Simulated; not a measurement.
The system is EuZn2P2.

```
CELL_PARAMETERS angstrom
4.06419 0.00000 0.00000
-2.03209 3.51969 0.00000
0.00000 0.00000 6.91073
ATOMIC_POSITIONS crystal
Eu 0.00000 0.00000 0.00000
Zn 0.33333 0.66667 0.63406
Zn 0.66667 0.33333 0.36594
P 0.33333 0.66667 0.27023
P 0.66667 0.33333 0.72977
```

The cell is a database's computed one.

| Quantity | Value |
| --- | --- |
| Program | unnamed code |
| Task | relaxation of cell and atoms |
| Functional | PBEsol |
| Dispersion | D3(BJ) |
| Potentials or basis | built-in PAW |
| Cutoff | 420 eV (not typed: the program's choice for these potentials) |
| k mesh | 8 × 8 × 4 |
| Occupations | fermi-dirac, width 0.05 eV |
| Spin | collinear spin, ferromagnetic start |
| Starting moments | [7.0, 0.0, 0.0, 0.0, 0.0] μB |

At the start: volume 19.77 Å³/atom.

Task: Where does the relaxation end?

Result: It ends after 8 steps and the volume is 18.02 Å³/atom (-8.9 %); space group P-3m1 (No. 164, to 0.05 Å); moment 6.98 μB per cell.

Step by step:
| step | energy change (eV) | largest force (eV/Å) | volume (Å³) |
| --- | --- | --- | --- |
| 1 | 0.0000 | 0.1330 | 98.86 |
| 2 | -0.1845 | 0.3581 | 90.32 |
| 3 | -0.1976 | 0.0586 | 90.03 |
| 4 | -0.1982 | 0.0200 | 90.14 |
| 5 | -0.1983 | 0.0033 | 90.11 |
| 6 | -0.1944 | 0.0030 | 90.11 |
| 7 | -0.1944 | 0.0004 | 90.09 |
| 8 | -0.1944 | 0.0004 | 90.09 |

Final structure:
```
Eu Zn P
1.0
     3.96809    0.00000    0.00000
    -1.98404    3.43646    0.00000
     0.00000    0.00000    6.60694
Eu Zn P
1 2 2
Direct
  0.00000 0.00000 0.00000
  0.33333 0.66667 0.63641
  0.66667 0.33333 0.36359
  0.33333 0.66667 0.26327
  0.66667 0.33333 0.73673
```

Caveat: the plane-wave basis is chosen anew once the cell has moved, so the energies of steps on either side of that aren't comparable; a cell with one magnetic atom can't hold antiferromagnetic order, which such compounds often take; without U or exact exchange the f levels are misplaced, which can close gaps and shift moments and volumes; pairwise dispersion overbinds metals, which lowers pressure and volume; the PAW data sets come from PBE, with cores solved anew for the run's functional, which leaves a small shift of forces and pressure.

The PBEsol+D3(BJ) cell relaxation behind this (5 atoms in its input) took 2.4 min of wall time on 2 threads of Intel Xeon at 2.5 GHz (Skylake/Cascade Lake), with a peak memory of 0.58 GiB. The command was `dft run input.yaml --threads 2 --pin off --max-ram 5632MiB --backend cpu --events-out ev --progress --plain --runs-dir out`. The host was shared with other jobs. The program was a development build.
